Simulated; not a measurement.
Relativity in YS

```yaml
crystal:
  lattice:
    - [0.00000, 2.76250, 2.76250]
    - [2.76250, 0.00000, 2.76250]
    - [2.76250, 2.76250, 0.00000]
  atoms:
    - { symbol: Y, position: [0.50000, 0.50000, 0.50000] }
    - { symbol: S, position: [0.00000, 0.00000, 0.00000] }
```

Atom numbers follow the list: Y1, S2.

Structure from Materials Project entry mp-1534 (possibly hypothetical), not relaxed further.

Spin polarisation is left out, and whether a magnetic state lies lower isn't shown here.

One fixed cell is solved with LDA by full-potential LAPW under different relativistic treatments. Pressure is positive in compression.

Sampling and basis: a Γ-centred 10×10×10 k mesh, Fermi–Dirac smearing of 0.03 eV, basis error target 0.25 meV/atom, no spin polarisation.

| setting | P (GPa) | lowest level at Γ above −25 eV, from the valence-band top or, without a gap, the Fermi level (eV) |
| --- | --- | --- |
| scalar-relativistic | -5.71 | -23.28 |
| non-relativistic | ? | -22.91 |
| with spin–orbit coupling | -5.72 | ? |

(1) Fill in "P (GPa)" for the row "non-relativistic".

(2) Give the missing entry: row "with spin–orbit coupling", column "lowest level at Γ above −25 eV, from the valence-band top or, without a gap, the Fermi level (eV)".

## Answers

(1) -5.32.

(2) -24.27.

Cost: 3 timed runs behind this (inputs of 2 atoms) took 12 to 80 s of wall time each, on one thread (processor not recorded). The program was a development build.
